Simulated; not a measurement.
Input file:

```yaml
crystal:
  lattice:
    - [8.0601468097, 0.0, 0.0]
    - [0.0, 8.0601468097, 0.0]
    - [0.0, 0.0, 28.593876495]
  atoms:
    - { symbol: Ge, position: [0.5, 0.25, 0.3106730182] }
    - { symbol: Ge, position: [0.5, 0.75, 0.3106730182] }
    - { symbol: Ge, position: [0.0, 0.25, 0.3106730182] }
    - { symbol: Ge, position: [0.0, 0.75, 0.3106730182] }
    - { symbol: Ge, position: [0.5, 0.5, 0.3605034816] }
    - { symbol: Ge, position: [0.5, 0.0, 0.3605034816] }
    - { symbol: Ge, position: [0.0, 0.5, 0.3605034816] }
    - { symbol: Ge, position: [0.0, 0.0, 0.3605034816] }
    - { symbol: Ge, position: [0.75, 0.5, 0.410333945] }
    - { symbol: Ge, position: [0.75, 0.0, 0.410333945] }
    - { symbol: Ge, position: [0.25, 0.5, 0.410333945] }
    - { symbol: Ge, position: [0.25, 0.0, 0.410333945] }
    - { symbol: Ge, position: [0.7625359791, 0.75, 0.4581870047] }
    - { symbol: Ge, position: [0.7625359791, 0.25, 0.4581870047] }
    - { symbol: Ge, position: [0.2437458584, 0.75, 0.462353022] }
    - { symbol: Ge, position: [0.2437458584, 0.25, 0.462353022] }
    - { symbol: Ge, position: [-0.0062783416, 0.75, 0.5149422513] }
    - { symbol: Ge, position: [-0.0062783416, 0.25, 0.5149422513] }
    - { symbol: Ge, position: [0.5042440417, 0.75, 0.5114761449] }
    - { symbol: Ge, position: [0.5042440417, 0.25, 0.5114761449] }
    - { symbol: Ge, position: [0.9475805379, 0.0, 0.5683529384] }
    - { symbol: Ge, position: [0.9475805379, 0.5, 0.5683529384] }
    - { symbol: Ge, position: [0.6490232294, 0.0, 0.5401591468] }
    - { symbol: Ge, position: [0.6490232294, 0.5, 0.5401591468] }
    - { symbol: H, position: [0.349850128, 0.25, 0.2774633282] }
    - { symbol: H, position: [0.349850128, 0.75, 0.2774633282] }
    - { symbol: H, position: [0.8486552847, 0.25, 0.2779474914] }
    - { symbol: H, position: [0.8486552847, 0.75, 0.2779474914] }
    - { symbol: H, position: [0.6523907842, 0.25, 0.278325362] }
    - { symbol: H, position: [0.6523907842, 0.75, 0.278325362] }
    - { symbol: H, position: [0.1511611617, 0.25, 0.2778244784] }
    - { symbol: H, position: [0.1511611617, 0.75, 0.2778244784] }
    - { symbol: Ge, position: [1.0142379075, -0.1114716496, 0.6842239012] }
    - { symbol: H, position: [1.0318345388, -0.2921968912, 0.6663634338] }
    - { symbol: H, position: [1.1860079115, -0.0465727626, 0.7003462343] }
    - { symbol: H, position: [0.8915282403, -0.1071045445, 0.7259496183] }
    - { symbol: H, position: [0.9475805379, 0.0, 0.6442433131] }
basis:
  ecutwfc: 420
kpoints:
  mp_grid: { grid: [3, 3, 1] }
hamiltonian:
  xc: pbe
  dispersion: d3bj
scf:
  occupations: { method: gaussian, width: 0.1 }
output:
  forces: true
  eigenvalues: true
  write_density: true
  write_potential: true
  elf: true
  volumetric_format: npy
relax:
  adjacent_minimum: "off"
  f_tol: 0.04
  max_steps: 100
  constraints: [{ sites: [0, 1, 2, 3, 4, 5, 6, 7, 8, 9, 10, 11] }]
efield:
  axis: 3
  dipole_correction: true
  ramp_width: 0.04
```

Run as
```bash
dft run input.yaml --threads 8 --pin off --max-ram 20480MiB --backend cpu --events-out ev --progress --plain --runs-dir out
```

The calculation used an electronic-structure code, DFT PBE+D3(BJ), scalar-relativistic, plane waves, PAW.

Part of what the program printed, abridged (iterations and final results):

```
SCF iter   1: F=—  HF=-107563.851697 eV  |F-HF|=—  |Δ(HF+E_count)|=         —  Δρ=2.13e-3  dr2=4.66e-1  ethr=1.77e-3  p=-0.038 e·Å  D=-3.72e-3 V/Å  ΔV_dip=0.11 eV  dr2_dipole=5.43e-2  V_vac-E_F(+/−)=4.45/4.34 eV  ⟨swp⟩=6.2  Hψ=4095  notcnv=0  defer=33
efield: sawtooth ramp at fractional position 0.9817 (placed from the atoms, in the widest stretch of the axis that holds none; the zero of the levels goes with the place), width 0.0400; the density the first Hamiltonian is built on has a dipole p = -0.038 e·Å; the dipole correction subtracts the counter field D = -3.72e-3 V/Å, which shifts the + side's vacuum level by +0.11 eV against the − side's; the planar-averaged density in the ramp window peaks in size at 1.4e-5 e/Å³
SCF iter   2: F=—  HF=-107564.014956 eV  |F-HF|=—  |Δ(HF+E_count)|=   1.63e-1  Δρ=2.32e-3  dr2=2.46e0  ethr=1.29e-4  p=0.300 e·Å  D=2.92e-2 V/Å  ΔV_dip=-0.84 eV  dr2_dipole=9.09e-1  V_vac-E_F(+/−)=4.17/5.00 eV  ⟨swp⟩=3.0  Hψ=1513  notcnv=0  defer=150
SCF iter   3: F=—  HF=-107563.787034 eV  |F-HF|=—  |Δ(HF+E_count)|=   2.28e-1  Δρ=8.16e-4  dr2=6.62e-2  ethr=1.29e-4  p=-0.081 e·Å  D=-7.88e-3 V/Å  ΔV_dip=0.23 eV  dr2_dipole=2.05e-2  V_vac-E_F(+/−)=4.43/4.20 eV  ⟨swp⟩=3.8  Hψ=1181  notcnv=0  defer=150
SCF iter   4: F=—  HF=-107563.781649 eV  |F-HF|=—  |Δ(HF+E_count)|=   5.39e-3  Δρ=4.71e-4  dr2=2.48e-2  ethr=1.83e-5  p=0.007 e·Å  D=6.67e-4 V/Å  ΔV_dip=-0.02 eV  dr2_dipole=1.09e-4  V_vac-E_F(+/−)=4.43/4.45 eV  ⟨swp⟩=3.2  Hψ=2284  notcnv=0  defer=118
SCF iter   5: F=—  HF=-107563.776768 eV  |F-HF|=—  |Δ(HF+E_count)|=   4.88e-3  Δρ=1.09e-4  dr2=1.60e-3  ethr=6.85e-6  p=-0.026 e·Å  D=-2.51e-3 V/Å  ΔV_dip=0.07 eV  dr2_dipole=2.42e-4  V_vac-E_F(+/−)=4.42/4.35 eV  ⟨swp⟩=2.0  Hψ=1184  notcnv=0  defer=118
SCF iter   6: F=—  HF=-107563.776609 eV  |F-HF|=—  |Δ(HF+E_count)|=   1.59e-4  Δρ=4.48e-5  dr2=1.41e-4  ethr=4.42e-7  p=-0.018 e·Å  D=-1.75e-3 V/Å  ΔV_dip=0.05 eV  dr2_dipole=3.68e-7  V_vac-E_F(+/−)=4.42/4.37 eV  ⟨swp⟩=2.0  Hψ=1207  notcnv=0  defer=121
SCF iter   7: F=-107563.776633 eV  HF=-107563.776623 eV  |F-HF|=9.65e-6  |Δ(HF+E_count)|=   1.41e-5  Δρ=1.77e-5  dr2=8.99e-6  ethr=1.10e-8  p=-0.019 e·Å  D=-1.82e-3 V/Å  ΔV_dip=0.05 eV  dr2_dipole=1.64e-7  V_vac-E_F(+/−)=4.42/4.37 eV  ⟨swp⟩=17.4  Hψ=9899  notcnv=0
SCF 1 converged in 7 iterations: F = -107563.776633 eV  dr2 = 8.99e-6
relax step   1: F+E_penalty+E_count = -107563.77663305 eV  Δ(F+E_penalty+E_count) = +0.000e0 eV  max|allowed force component| = 8.432e-1 eV/Å  Δτ_max = 0.0000 Å  (7 SCF iters, dr2 threshold 4.00e-5 eV, accepted)
Initial density: handed on by an earlier stage of this run
Initial wavefunctions: those handed on with the density
SCF iter   1: F=—  HF=-107563.973513 eV  |F-HF|=—  |Δ(HF+E_count)|=         —  Δρ=4.78e-3  dr2=2.41e-1  ethr=6.62e-5  p=-0.019 e·Å  D=-1.83e-3 V/Å  ΔV_dip=0.05 eV  dr2_dipole=1.21e-3  V_vac-E_F(+/−)=4.45/4.40 eV  ⟨swp⟩=1.2  Hψ=3291  notcnv=0  defer=151
efield: sawtooth ramp at fractional position 0.9817 (handed on by an earlier solve), width 0.0400; the density the first Hamiltonian is built on has a dipole p = -0.019 e·Å; the dipole correction subtracts the counter field D = -1.83e-3 V/Å, which shifts the + side's vacuum level by +0.05 eV against the − side's; the planar-averaged density in the ramp window peaks in size at 1.8e-6 e/Å³
SCF iter   2: F=—  HF=-107563.941303 eV  |F-HF|=—  |Δ(HF+E_count)|=   3.22e-2  Δρ=2.29e-3  dr2=6.49e-2  ethr=6.62e-5  p=-0.083 e·Å  D=-8.11e-3 V/Å  ΔV_dip=0.23 eV  dr2_dipole=5.62e-3  V_vac-E_F(+/−)=4.56/4.32 eV  ⟨swp⟩=2.0  Hψ=1176  notcnv=0  defer=151
SCF iter   3: F=—  HF=-107563.940542 eV  |F-HF|=—  |Δ(HF+E_count)|=   7.61e-4  Δρ=4.35e-4  dr2=3.52e-2  ethr=1.79e-5  p=0.014 e·Å  D=1.35e-3 V/Å  ΔV_dip=-0.04 eV  dr2_dipole=1.21e-2  V_vac-E_F(+/−)=4.42/4.46 eV  ⟨swp⟩=2.0  Hψ=1687  notcnv=0  defer=151
SCF iter   4: F=—  HF=-107563.937213 eV  |F-HF|=—  |Δ(HF+E_count)|=   3.33e-3  Δρ=1.84e-4  dr2=6.13e-3  ethr=9.72e-6  p=-0.042 e·Å  D=-4.09e-3 V/Å  ΔV_dip=0.12 eV  dr2_dipole=1.77e-3  V_vac-E_F(+/−)=4.44/4.32 eV  ⟨swp⟩=2.0  Hψ=1120  notcnv=0  defer=151
SCF iter   5: F=—  HF=-107563.936455 eV  |F-HF|=—  |Δ(HF+E_count)|=   7.58e-4  Δρ=7.15e-5  dr2=6.50e-4  ethr=1.69e-6  p=-0.023 e·Å  D=-2.28e-3 V/Å  ΔV_dip=0.07 eV  dr2_dipole=3.45e-6  V_vac-E_F(+/−)=4.44/4.37 eV  ⟨swp⟩=2.0  Hψ=1187  notcnv=0  defer=151
SCF iter   6: F=-107563.936352 eV  HF=-107563.936364 eV  |F-HF|=1.22e-5  |Δ(HF+E_count)|=   9.17e-5  Δρ=2.39e-5  dr2=2.48e-5  ethr=1.23e-8  p=-0.025 e·Å  D=-2.46e-3 V/Å  ΔV_dip=0.07 eV  dr2_dipole=1.89e-6  V_vac-E_F(+/−)=4.44/4.37 eV  ⟨swp⟩=17.8  Hψ=9716  notcnv=0
SCF 2 converged in 6 iterations: F = -107563.936352 eV  dr2 = 2.48e-5
relax step   2: F+E_penalty+E_count = -107563.93635158 eV  Δ(F+E_penalty+E_count) = -1.597e-1 eV  max|allowed force component| = 2.376e-1 eV/Å  Δτ_max = 0.1929 Å  (6 SCF iters, dr2 threshold 4.44e-5 eV, accepted)
SCF iter   1: F=—  HF=-107564.045426 eV  |F-HF|=—  |Δ(HF+E_count)|=         —  Δρ=5.04e-3  dr2=2.85e-1  ethr=6.45e-4  p=-0.025 e·Å  D=-2.46e-3 V/Å  ΔV_dip=0.07 eV  dr2_dipole=1.39e-3  V_vac-E_F(+/−)=4.46/4.39 eV  ⟨swp⟩=3.2  Hψ=2269  notcnv=0  defer=115
efield: sawtooth ramp at fractional position 0.9817 (handed on by an earlier solve), width 0.0400; the density the first Hamiltonian is built on has a dipole p = -0.025 e·Å; the dipole correction subtracts the counter field D = -2.46e-3 V/Å, which shifts the + side's vacuum level by +0.07 eV against the − side's; the planar-averaged density in the ramp window peaks in size at 1.3e-6 e/Å³
SCF iter   2: F=—  HF=-107563.996474 eV  |F-HF|=—  |Δ(HF+E_count)|=   4.90e-2  Δρ=2.27e-3  dr2=5.16e-2  ethr=7.88e-5  p=-0.099 e·Å  D=-9.65e-3 V/Å  ΔV_dip=0.28 eV  dr2_dipole=1.69e-3  V_vac-E_F(+/−)=4.65/4.37 eV  ⟨swp⟩=2.0  Hψ=1488  notcnv=0  defer=110
SCF iter   3: F=—  HF=-107564.012347 eV  |F-HF|=—  |Δ(HF+E_count)|=   1.59e-2  Δρ=7.99e-4  dr2=1.95e-1  ethr=1.43e-5  p=0.049 e·Å  D=4.75e-3 V/Å  ΔV_dip=-0.14 eV  dr2_dipole=7.30e-2  V_vac-E_F(+/−)=4.42/4.56 eV  ⟨swp⟩=2.0  Hψ=1418  notcnv=0  defer=110  recentre
SCF iter   4: F=—  HF=-107563.994957 eV  |F-HF|=—  |Δ(HF+E_count)|=   1.74e-2  Δρ=4.48e-4  dr2=2.86e-2  ethr=1.43e-5  p=-0.093 e·Å  D=-9.08e-3 V/Å  ΔV_dip=0.26 eV  dr2_dipole=1.18e-2  V_vac-E_F(+/−)=4.58/4.32 eV  ⟨swp⟩=2.0  Hψ=1346  notcnv=0  defer=112
   ...
SCF iter   5: F=—  HF=-107564.101445 eV  |F-HF|=—  |Δ(HF+E_count)|=   1.14e-5  Δρ=4.10e-5  dr2=4.42e-5  ethr=9.40e-8  p=-0.062 e·Å  D=-6.02e-3 V/Å  ΔV_dip=0.17 eV  dr2_dipole=3.90e-7  V_vac-E_F(+/−)=4.54/4.36 eV  ⟨swp⟩=2.0  Hψ=1105  notcnv=0  defer=151
SCF iter   6: F=—  HF=-107564.101970 eV  |F-HF|=—  |Δ(HF+E_count)|=   5.25e-4  Δρ=1.50e-5  dr2=4.59e-6  ethr=1.22e-8  p=-0.061 e·Å  D=-5.96e-3 V/Å  ΔV_dip=0.17 eV  dr2_dipole=4.73e-8  V_vac-E_F(+/−)=4.54/4.37 eV  ⟨swp⟩=2.0  Hψ=1333  notcnv=0  defer=151
SCF iter   7: F=—  HF=-107564.101971 eV  |F-HF|=—  |Δ(HF+E_count)|=   1.11e-6  Δρ=6.15e-6  dr2=5.48e-7  ethr=1.27e-9  p=-0.061 e·Å  D=-5.95e-3 V/Å  ΔV_dip=0.17 eV  dr2_dipole=2.28e-10  V_vac-E_F(+/−)=4.54/4.37 eV  ⟨swp⟩=2.0  Hψ=1845  notcnv=0  defer=151
SCF iter   8: F=—  HF=-107564.101971 eV  |F-HF|=—  |Δ(HF+E_count)|=   2.04e-7  Δρ=2.39e-6  dr2=1.93e-7  ethr=1.51e-10  p=-0.061 e·Å  D=-5.95e-3 V/Å  ΔV_dip=0.17 eV  dr2_dipole=1.01e-9  V_vac-E_F(+/−)=4.54/4.37 eV  ⟨swp⟩=2.0  Hψ=1845  notcnv=0  defer=151
SCF iter   9: F=-107564.101971 eV  HF=-107564.101971 eV  |F-HF|=3.99e-9  |Δ(HF+E_count)|=   9.78e-9  Δρ=7.91e-7  dr2=1.02e-8  ethr=2.76e-11  p=-0.061 e·Å  D=-5.95e-3 V/Å  ΔV_dip=0.17 eV  dr2_dipole=2.67e-11  V_vac-E_F(+/−)=4.54/4.37 eV  ⟨swp⟩=15.4  Hψ=7546  notcnv=0
SCF 24 converged in 9 iterations: F = -107564.101971 eV  dr2 = 1.02e-8
relax step  24: F+E_penalty+E_count = -107564.10197097 eV  Δ(F+E_penalty+E_count) = -5.290e-4 eV  max|allowed force component| = 1.073e-2 eV/Å  Δτ_max = 0.0305 Å  (9 SCF iters, accepted)
WARN: The output density's exchange-correlation potential varies sharply where the density is thin. Do not read a vacuum level from v_tot or v_xc, or from such a field of the output density. On a cell that repeats whose density bears no net charge and no dipole along the vacuum's axis use v_es (v_loc + v_h of the components); under efield.dipole_correction with no amplitude use v_es + v_field, which holds any external_charges[].barrier, or the levels of the report's work_function block, which leave it out; under a non-zero efield.amplitude the vacuum is tilted and has no level; on a cell that repeats and bears such a dipole with no correction it is tilted too, and efield.dipole_correction wi ...
SCF converged after 9 iterations
Free energy (F): -107564.101971 eV
Harris-Foulkes:  -107564.101971 eV  (|F-HF|=3.99e-9)
Internal energy: -107564.101222 eV  (E = F + TS)
E sigma→0 (E₀):  -107564.101596 eV
Entropy (-TS):   -0.000749 eV (-0.020 meV/atom)
Fermi energy:    -0.424446 eV
Dipole field:    D = -0.005949 V/Å  (p = -0.061075 e·Å, saw-weighted, corrected)
Work function:   Φ+ = 4.5360 eV   Φ− = 4.3659 eV
Levels:          The Fermi level and band energies are counted from a zero that moves with the ramp; work functions are not
--- Per-component energies (eV) ---
  E_band       = -6835.935555
  E_kinetic    = 2932.404151
  E_local      = -440616.116496  (includes V_loc(G=0)·N_el)
  E_nonlocal   = 10474.075095
  E_hartree    = 214966.665926
  E_xc         = -1987.226217
  E_vxc        = -1740.159670  (∫ρ·V_xc dr)
  E_paw        = -50494.680810  (= ΣΔE_a)
  E_vpaw       = -7815.923994  (= ΣTr[D̂ρ^β])
  E_aug_tail   = -0.007710  (compensation charges beyond the density's cutoff)
  E_efield     = 0.000182  (sawtooth field / dipole correction)
  E_vefield    = -3.542542  (∫n·V_field dr)
  E_ewald      = 157166.642714
  E_disp       = -5.858057  (pairwise vdW)
  E_smearing   = -0.000749  (= −TS)
--- Forces (eV/Å), atoms counted from 1 ---
  atom   1  Ge    -0.07418810    -0.00657923     0.21464757
  atom   2  Ge    -0.07624500     0.00598810     0.21043773
  atom   3  Ge     0.07791854    -0.00539296     0.20608612
  atom   4  Ge     0.07797654     0.00519480     0.20729150
  atom   5  Ge     0.03723735     0.00744945    -0.17881612
  atom   6  Ge     0.03833588    -0.00949901    -0.17241880
  atom   7  Ge    -0.07073561    -0.00111683    -0.21504582
  atom   8  Ge    -0.07232053     0.00085547    -0.20941920
  atom   9  Ge    -0.07452508     0.00845168    -0.39951769
  atom  10  Ge    -0.07268188    -0.01249896    -0.40280332
  atom  11  Ge     0.10526407     0.00901143     0.36755045
  atom  12  Ge     0.10463206    -0.01109329     0.37046081
  atom  13  Ge     0.00144077     0.00228839    -0.00406603
  atom  14  Ge     0.00144358    -0.00231515    -0.00401982
  atom  15  Ge    -0.00031147     0.00360967    -0.00071250
  atom  16  Ge    -0.00027001    -0.00373111    -0.00002152
  atom  17  Ge     0.00214934    -0.00252446    -0.00044359
  atom  18  Ge     0.00180834     0.00272307     0.00028837
  atom  19  Ge    -0.00241827    -0.00101673     0.00309529
  atom  20  Ge    -0.00197140     0.00122074     0.00272585
  atom  21  Ge    -0.00073362    -0.00062345     0.00190051
  atom  22  Ge    -0.00006173     0.00116428     0.00296542
  atom  23  Ge     0.00002112    -0.00010634    -0.00149698
  atom  24  Ge    -0.00128593    -0.00036232     0.00334314
  atom  25  H     -0.00369813     0.00327344    -0.00087118
  atom  26  H     -0.00319467    -0.00298085    -0.00039323
  atom  27  H      0.00118557     0.00235651    -0.00031098
  atom  28  H      0.00043577    -0.00214213    -0.00083348
  atom  29  H      0.00115470     0.00269573     0.00053709
  atom  30  H      0.00166795    -0.00244186     0.00022163
  atom  31  H     -0.00018610     0.00298203    -0.00079928
  atom  32  H     -0.00010349    -0.00276434    -0.00083103
  atom  33  Ge     0.01073232     0.00590276     0.00623798
  atom  34  H     -0.00580522     0.00784331     0.00004223
  atom  35  H     -0.00657663    -0.00834059     0.00520479
  atom  36  H      0.00642725     0.00935071    -0.00477148
  atom  37  H     -0.00251756    -0.00686426    -0.00544260
--- Band table (eV; the first three rows and the last of 5) ---
  k-point 0: bands = ["-25.4475", "-25.4434", "-25.4061", "-25.4038", "-25.3676", "-25.3659", "-25.3135", "-25.3063", "-25.2864", "-25.2844", "-25.0988", "-25.0945", "-25.0828", "-25.0791", "-25.0532", "-25.0520", "-25.0375", "-25.0222", "-25.0122", "-25.0097", "-25.0073", "-24.9988", "-24.9931", "-24.9910", "-24.9891", "-24.9803", "-24.9736", "-24.9674", "-24.9591", "-24.9528", "-24.9395", "-24.9394", "-24.9344", "-24.9312", "-24.9259", "-24.9237", "-24.9221", "-24.9202", "-24.9163", "-24.9121", "-24.9049", "-24.8974", "-24.8959", "-24.8938", "-24.8928", "-24.8846", "-24.8740", "-24.8734", "-24.8685", "-24.8630", "-24.8607", "-24.8588", "-24.8556", "-24.8495", "-24.8472", "-24.8459", "-24.8 ...
  k-point 1: bands = ["-25.4466", "-25.4443", "-25.4058", "-25.4042", "-25.3674", "-25.3661", "-25.3152", "-25.3120", "-25.2817", "-25.2803", "-25.0996", "-25.0981", "-25.0824", "-25.0813", "-25.0516", "-25.0507", "-25.0348", "-25.0273", "-25.0106", "-25.0104", "-25.0004", "-24.9980", "-24.9962", "-24.9908", "-24.9884", "-24.9830", "-24.9704", "-24.9679", "-24.9609", "-24.9529", "-24.9420", "-24.9377", "-24.9337", "-24.9326", "-24.9298", "-24.9249", "-24.9244", "-24.9211", "-24.9122", "-24.9091", "-24.9044", "-24.9016", "-24.8964", "-24.8946", "-24.8873", "-24.8830", "-24.8765", "-24.8718", "-24.8662", "-24.8658", "-24.8622", "-24.8607", "-24.8557", "-24.8552", "-24.8429", "-24.8409", "-24.8 ...
  k-point 2: bands = ["-25.4475", "-25.4434", "-25.4061", "-25.4038", "-25.3676", "-25.3659", "-25.3135", "-25.3063", "-25.2864", "-25.2844", "-25.0991", "-25.0944", "-25.0834", "-25.0791", "-25.0537", "-25.0531", "-25.0393", "-25.0243", "-25.0125", "-25.0113", "-25.0093", "-25.0003", "-24.9941", "-24.9909", "-24.9873", "-24.9795", "-24.9763", "-24.9741", "-24.9569", "-24.9510", "-24.9400", "-24.9317", "-24.9301", "-24.9294", "-24.9252", "-24.9229", "-24.9164", "-24.9143", "-24.9090", "-24.9078", "-24.9070", "-24.9003", "-24.8956", "-24.8915", "-24.8858", "-24.8842", "-24.8749", "-24.8729", "-24.8698", "-24.8631", "-24.8627", "-24.8620", "-24.8597", "-24.8480", "-24.8467", "-24.8443", "-24.8 ...
  k-point 4: bands = ["-25.4466", "-25.4443", "-25.4058", "-25.4042", "-25.3674", "-25.3661", "-25.3152", "-25.3120", "-25.2817", "-25.2803", "-25.0998", "-25.0982", "-25.0828", "-25.0815", "-25.0525", "-25.0518", "-25.0368", "-25.0296", "-25.0104", "-25.0101", "-25.0026", "-25.0019", "-24.9979", "-24.9888", "-24.9872", "-24.9820", "-24.9748", "-24.9722", "-24.9580", "-24.9514", "-24.9412", "-24.9366", "-24.9289", "-24.9280", "-24.9255", "-24.9249", "-24.9200", "-24.9157", "-24.9095", "-24.9080", "-24.9026", "-24.9012", "-24.8913", "-24.8901", "-24.8855", "-24.8821", "-24.8767", "-24.8745", "-24.8697", "-24.8647", "-24.8617", "-24.8600", "-24.8568", "-24.8564", "-24.8458", "-24.8448", "-24.8 ...
--- Relaxed structure (24 steps of the walk, 23 accepted, 0 SCFs on fresh bases) ---
  F+E_penalty+E_count = -107564.10197097 eV   max|allowed force component| = 1.073e-2 eV/Å
  atoms:
    - { symbol: Ge, position: [0.49999999, 0.24999999, 0.31067301] }
    - { symbol: Ge, position: [0.49999999, 0.74999999, 0.31067301] }
    - { symbol: Ge, position: [0.0, 0.24999999, 0.31067301] }
    - { symbol: Ge, position: [0.0, 0.74999999, 0.31067301] }
    - { symbol: Ge, position: [0.49999999, 0.49999999, 0.36050348] }
    - { symbol: Ge, position: [0.49999999, 0.0, 0.36050348] }
    - { symbol: Ge, position: [0.0, 0.49999999, 0.36050348] }
    - { symbol: Ge, position: [0.0, 0.0, 0.36050348] }
    - { symbol: Ge, position: [0.74999999, 0.49999999, 0.41033394] }
    - { symbol: Ge, position: [0.74999999, 0.0, 0.41033394] }
    - { symbol: Ge, position: [0.24999999, 0.49999999, 0.41033394] }
    - { symbol: Ge, position: [0.24999999, 0.0, 0.41033394] }
    - { symbol: Ge, position: [0.76301461, 0.74998687, 0.45824091] }
    - { symbol: Ge, position: [0.76238618, 0.24995229, 0.45812858] }
    - { symbol: Ge, position: [0.24422712, 0.74993709, 0.46239572] }
    - { symbol: Ge, position: [0.24462240, 0.25002455, 0.46220809] }
    - { symbol: Ge, position: [-0.00553348, 0.74984016, 0.51500270] }
    - { symbol: Ge, position: [-0.00540500, 0.25006414, 0.51443840] }
    - { symbol: Ge, position: [0.50435362, 0.75001602, 0.51175493] }
    - { symbol: Ge, position: [0.50407202, 0.25004705, 0.51179880] }
    - { symbol: Ge, position: [0.94831089, 0.00101194, 0.56778049] }
    - { symbol: Ge, position: [0.94828234, 0.49890151, 0.56802951] }
    - { symbol: Ge, position: [0.64950447, 9.47911378e-5, 0.54009944] }
    - { symbol: Ge, position: [0.64976739, 0.49998355, 0.54005271] }
    - { symbol: H, position: [0.34879255, 0.24957565, 0.27785573] }
    - { symbol: H, position: [0.34880690, 0.75031684, 0.27784505] }
    - { symbol: H, position: [0.84716407, 0.24973353, 0.27850940] }
    - { symbol: H, position: [0.84714353, 0.75023755, 0.27852190] }
    - { symbol: H, position: [0.65137281, 0.24965110, 0.27793144] }
    - { symbol: H, position: [0.65133069, 0.75027315, 0.27791579] }
    - { symbol: H, position: [0.15003295, 0.24965735, 0.27741281] }
    - { symbol: H, position: [0.15004282, 0.75029571, 0.27741670] }
    - { symbol: Ge, position: [0.99107283, -0.16681622, 0.69243184] }
    - { symbol: H, position: [0.94205581, -0.29832668, 0.65600295] }
    - { symbol: H, position: [1.15675165, -0.08740338, 0.67808329] }
    - { symbol: H, position: [1.01031800, -0.25009178, 0.74059068] }
    - { symbol: H, position: [0.85709812, -0.03183620, 0.69526670] }
```

The relaxation met its thresholds.

It took 7.4 min on 8 threads of Intel(R) Xeon(R) 6975P-C (Granite Rapids), with other jobs on the host, peak memory 7.7 GiB.